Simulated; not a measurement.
SiRu: convergence with k mesh

Crystal: SiRu.

```
Ru Si
1.0
     2.91612    0.00000    0.00000
     0.00000    2.91612    0.00000
     0.00000    0.00000    2.91612
Ru Si
1 1
Direct
  0.00000 0.00000 0.00000
  0.50000 0.50000 0.50000
```

The cell comes from a database or a generator and needn't be the stable form of this composition.

```yaml
Program: an electronic-structure code
Task: convergence study
Functional: PBE
Potentials_or_basis: built-in PAW
Cutoff: "420 eV (not typed: the program's choice for these potentials)"
k_mesh: 3 × 3 × 3
Occupations: fermi-dirac, width 0.05 eV
Spin: no spin polarisation
```

These are the settings of the first run; the series varies k mesh, with any setting tied to it.

Hardware: 2 threads of Intel(R) Xeon(R) Processor @ 2.50GHz (Skylake/Cascade Lake) (shared host).

Q: The values tried are 3 × 3 × 3, 4 × 4 × 4, 5 × 5 × 5, 7 × 7 × 7, 8 × 8 × 8, 10 × 10 × 10, 12 × 12 × 12, 15 × 15 × 15, loosest first. From which on does the gap on the mesh stay within 0.01 eV of the tightest run that finished?

A: From 7 × 7 × 7 on.

| k mesh | energy less the tightest run, at zero smearing (meV/atom) | pressure (GPa) | gap on the mesh (eV) | SCF cycles | CPU time (s) | peak memory (GiB) |
| --- | --- | --- | --- | --- | --- | --- |
| 3 × 3 × 3 | 61.68 | 4.18 | 1.143 | 6 | 1.1 | 0.28 |
| 4 × 4 × 4 | 94.17 | 8.45 | 0.000 | 6 | 1.2 | 0.29 |
| 5 × 5 × 5 | 1.17 | 5.31 | 0.639 | 6 | 1.3 | 0.28 |
| 7 × 7 × 7 | 21.49 | 6.73 | 0.000 | 6 | 1.6 | 0.29 |
| 8 × 8 × 8 | -3.79 | 4.96 | 0.000 | 6 | 2 | 0.3 |
| 10 × 10 × 10 | -4.34 | 5.60 | 0.000 | 6 | 2.7 | 0.31 |
| 12 × 12 × 12 | 2.66 | 5.47 | 0.000 | 6 | 3.6 | 0.33 |
| 15 × 15 × 15 | 0.00 | 5.66 | 0.000 | 6 | 4.7 | 0.34 |

Not settled before the last step: the energy (to 1 meV/atom), the pressure (to 0.1 GPa). Meshes of other sizes hit other points, so gaps and Fermi surfaces needn't settle smoothly. The tightest run that finished is the yardstick and may itself not be fully converged.
